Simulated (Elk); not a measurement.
## Density of states of CrNi

```xyz
2
Lattice="1.2445 0.7185 4.1478 -1.2445 0.7185 4.1478 0.0000 -1.4370 4.1478" Properties=species:S:1:pos:R:3 pbc="T T T"
Cr    0.0000    0.0000    0.0000
Ni    0.0000    0.0000    6.2217
```

The cell is the one relaxed in the Materials Project (mp-1226232), not relaxed further here; entries there can be hypothetical.

Spin polarisation is left out, and whether a magnetic state lies lower isn't shown here.

Theory: Elk 11.2.3 with local patches, DFT, PBE, all-electron APW+lo, Dirac cores, scalar-relativistic bands.

The runs use a Γ-centred 15×15×15 k mesh, Fermi–Dirac smearing of 0.0816 eV, R·Kmax = 8 on the mean sphere radius, lmax = 10, no spin polarisation; no run of a second program bears this one out, and levels, gaps and moments can depend on Elk's basis and start.

States per eV and cell, averaged over 0.4 eV, from -8.6 to 5.9 eV, with energies (bin centres) from the Fermi level; empty bins are left out. The partial columns, the largest 5 alone, are parts inside the muffin-tin spheres by angular momentum, or the part between the spheres (interstitial), summed over atoms of an element.

| E (eV) | total | Ni d | Cr d | interstitial | Ni p | Cr p |
| --- | --- | --- | --- | --- | --- | --- |
| -8.5 | 0.03 | 0.00 | 0.00 | 0.02 | 0.00 | 0.00 |
| -8.1 | 0.09 | 0.00 | 0.00 | 0.05 | 0.00 | 0.00 |
| -7.7 | 0.13 | 0.00 | 0.00 | 0.07 | 0.00 | 0.00 |
| -7.4 | 0.17 | 0.00 | 0.00 | 0.09 | 0.00 | 0.00 |
| -7.0 | 0.21 | 0.00 | 0.00 | 0.11 | 0.01 | 0.01 |
| -6.6 | 0.25 | 0.01 | 0.01 | 0.13 | 0.01 | 0.01 |
| -6.2 | 0.28 | 0.01 | 0.01 | 0.14 | 0.01 | 0.01 |
| -5.8 | 0.33 | 0.02 | 0.02 | 0.16 | 0.02 | 0.01 |
| -5.4 | 0.43 | 0.03 | 0.03 | 0.20 | 0.03 | 0.02 |
| -5.0 | 0.65 | 0.10 | 0.08 | 0.27 | 0.03 | 0.02 |
| -4.7 | 1.24 | 0.34 | 0.21 | 0.42 | 0.05 | 0.03 |
| -4.3 | 2.01 | 0.76 | 0.36 | 0.58 | 0.06 | 0.04 |
| -3.9 | 2.75 | 1.30 | 0.53 | 0.65 | 0.06 | 0.05 |
| -3.5 | 3.40 | 1.83 | 0.70 | 0.66 | 0.07 | 0.05 |
| -3.1 | 3.00 | 1.75 | 0.57 | 0.51 | 0.07 | 0.05 |
| -2.7 | 3.25 | 1.99 | 0.56 | 0.52 | 0.10 | 0.06 |
| -2.3 | 3.51 | 2.25 | 0.58 | 0.48 | 0.10 | 0.05 |
| -2.0 | 4.45 | 2.76 | 0.99 | 0.52 | 0.08 | 0.06 |
| -1.6 | 4.32 | 2.67 | 1.05 | 0.44 | 0.06 | 0.06 |
| -1.2 | 3.15 | 1.62 | 1.02 | 0.35 | 0.07 | 0.05 |
| -0.8 | 3.37 | 1.46 | 1.34 | 0.40 | 0.08 | 0.06 |
| -0.4 | 2.76 | 1.28 | 1.07 | 0.28 | 0.05 | 0.05 |
| 0.0 | 3.04 | 1.18 | 1.45 | 0.28 | 0.05 | 0.04 |
| 0.4 | 2.64 | 0.78 | 1.50 | 0.24 | 0.04 | 0.04 |
| 0.7 | 2.47 | 0.50 | 1.68 | 0.20 | 0.03 | 0.04 |
| 1.1 | 3.01 | 0.49 | 2.24 | 0.20 | 0.02 | 0.03 |
| 1.5 | 2.50 | 0.33 | 1.91 | 0.17 | 0.02 | 0.03 |
| 1.9 | 1.22 | 0.14 | 0.89 | 0.11 | 0.02 | 0.03 |
| 2.3 | 0.99 | 0.09 | 0.71 | 0.10 | 0.03 | 0.03 |
| 2.7 | 1.00 | 0.08 | 0.70 | 0.12 | 0.05 | 0.03 |
| 3.1 | 0.86 | 0.08 | 0.53 | 0.13 | 0.05 | 0.03 |
| 3.4 | 0.71 | 0.08 | 0.36 | 0.14 | 0.06 | 0.04 |
| 3.8 | 0.61 | 0.07 | 0.26 | 0.14 | 0.06 | 0.04 |
| 4.2 | 0.55 | 0.07 | 0.21 | 0.14 | 0.06 | 0.04 |
| 4.6 | 0.52 | 0.06 | 0.18 | 0.14 | 0.07 | 0.04 |
| 5.0 | 0.48 | 0.06 | 0.15 | 0.14 | 0.07 | 0.04 |
| 5.4 | 0.41 | 0.05 | 0.12 | 0.12 | 0.06 | 0.04 |
| 5.8 | 0.36 | 0.04 | 0.10 | 0.11 | 0.05 | 0.04 |

Q: Which of the resolved shells contributes most within 0.3 eV of the Fermi level?

A: Cr d, with 50 % of all states there; Ni d follows with 37 %.

Q: Where is the centre of the filled Ni d states between -15 eV and the top of the filled states?

A: -2.24 eV from the Fermi level.

Time and hardware: the Elk run behind this (2 atoms in its input) took 4.9 min (wall time) on one thread of Arm Neoverse N1. Command: `OMP_NUM_THREADS=1 elk`. The host was shared with other jobs, which can slow a run.
